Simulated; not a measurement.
## ScPO₄: reading a single point

```xyz
12
Lattice="-3.2628 3.2628 2.8742 3.2628 -3.2628 2.8742 3.2628 3.2628 -2.8742" Properties=species:S:1:pos:R:3 pbc="T T T"
Sc    0.0000    4.8942    0.7185
Sc    3.2628   -1.6314    2.1556
P     0.0000    1.6314    2.1556
P     3.2628    1.6314    0.7185
O     0.0000    2.8093    1.1905
O     2.0849    1.6314   -0.2466
O     0.0000    0.4535    1.1905
O     4.4406    1.6314   -0.2466
O     3.2628    0.4535    1.6837
O    -1.1779    1.6314    3.1208
O     3.2628    2.8093    1.6837
O     1.1779    1.6314    3.1208
```

Method: PBEsol, no spin polarisation; PAW, plane waves to 420 eV, 6×6×6 Γ-centred mesh, fermi-dirac occupations (width 0.1 eV), atoms fixed.

(1) Is it stable against the elements?

(2) Which atom feels the largest force, and which way?

(3) Is there a gap, and of what kind?

(4) Which element gives electrons and which takes them?

Origin: a database entry at a rescaled volume.

## Answers

(1) -2.99 eV an atom against the elements' usual phases (free molecules for gases, crystals otherwise, with no correction for O₂ or N₂), so it is bound against them; other compounds may still compete. Relaxing would lower it.

(2) The largest is on O12 (and as large on other atoms): 1.03 eV/Å, components (0.80, 0.00, 0.66). It makes 180° with the line to a nearest neighbour, P3 at 1.52 Å, pointing away from it.

(3) The gap is 4.73 eV, indirect (the least direct gap found is 5.02 eV).

(4) Bader charges in e: Sc +2.12, P +3.80, O -1.48. In the mean P gives up most and O takes most.

The run behind this (12 atoms in its input) took 1.7 min of wall time on one thread (processor not recorded). The program was a development build.
